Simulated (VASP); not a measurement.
GaN: relaxation of cell and atoms with PBE

Crystal: GaN.

```
Ga N
1.0
     3.21773    0.00000    0.00000
    -1.60887    2.78664    0.00000
     0.00000    0.00000    5.24434
Ga N
2 2
Direct
  0.33333 0.66667 0.99924
  0.66667 0.33333 0.49924
  0.33333 0.66667 0.37576
  0.66667 0.33333 0.87576
```

```yaml
Program: VASP 6.6.1
Task: relaxation of cell and atoms
Functional: PBE
Potentials_or_basis: VASP PAW PBE potentials, release 64 (Ga_d, N)
Cutoff: 520 eV
k_mesh: 10 × 10 × 5
Occupations: gaussian, width 0.1 eV
Spin: no spin polarisation
Further_INCAR_settings: ALGO = Normal; EDIFF = 1e-07; IBRION = 2; POTIM = 0.3; EDIFFG = -0.005; NSW = 60; ISIF = 3
```

| Property | Result |
| --- | --- |
| Relaxed volume | 11.77 Å³/atom |
| Relaxed cell | a = 3.219 Å, b = 3.219 Å, c = 5.246 Å, α = 90.00°, β = 90.00°, γ = 120.00° |
| Space group after relaxing (to 0.05 Å) | P6_3mc (No. 186) |
| Energy gained by relaxing | 0.0 meV/atom |
| Ionic steps | 2 |
| Pressure after relaxing | 0.0 GPa |
| Largest force after relaxing | 0.004 eV/Å |
| Band gap on the k mesh | 1.71 eV, direct |

Forces in eV/Å, atoms in the order of the input:
```
Ga   0.000  0.000 -0.004
Ga   0.000  0.000 -0.004
N    0.000  0.000  0.004
N    0.000  0.000  0.004
```

Final structure:
```cif
data_structure
_symmetry_space_group_name_H-M 'P 1'
_symmetry_Int_Tables_number 1
_cell_length_a 3.2187
_cell_length_b 3.2187
_cell_length_c 5.2457
_cell_angle_alpha 90.000
_cell_angle_beta 90.000
_cell_angle_gamma 120.000
_cell_volume 47.06
loop_
_atom_site_label
_atom_site_type_symbol
_atom_site_fract_x
_atom_site_fract_y
_atom_site_fract_z
_atom_site_occupancy
Ga1 Ga 0.33333 0.66667 0.99919 1
Ga2 Ga 0.66667 0.33333 0.49919 1
N1 N 0.33333 0.66667 0.37581 1
N2 N 0.66667 0.33333 0.87581 1
```

Levels at points of the mesh, in eV from the valence-band top:
| k point | band 15 | band 16 | band 17 | band 18 | band 19 | band 20 | band 21 | band 22 |
| --- | --- | --- | --- | --- | --- | --- | --- | --- |
| (0.00, 0.00, 0.00) | -0.99 | -0.04 | 0.00 | 0.00 | 1.71 | 4.06 | 9.01 | 9.73 |
| (0.50, 0.00, 0.00) | -4.07 | -2.63 | -2.12 | -0.96 | 4.98 | 5.37 | 5.97 | 8.34 |

Run time: 33 s on 1 thread of Intel(R) Xeon(R) Platinum 8488C (Sapphire Rapids), with other jobs on the host, peak memory 0.17 GiB.

Expect the measured gap to be larger: semilocal functionals such as PBE lack the derivative discontinuity.
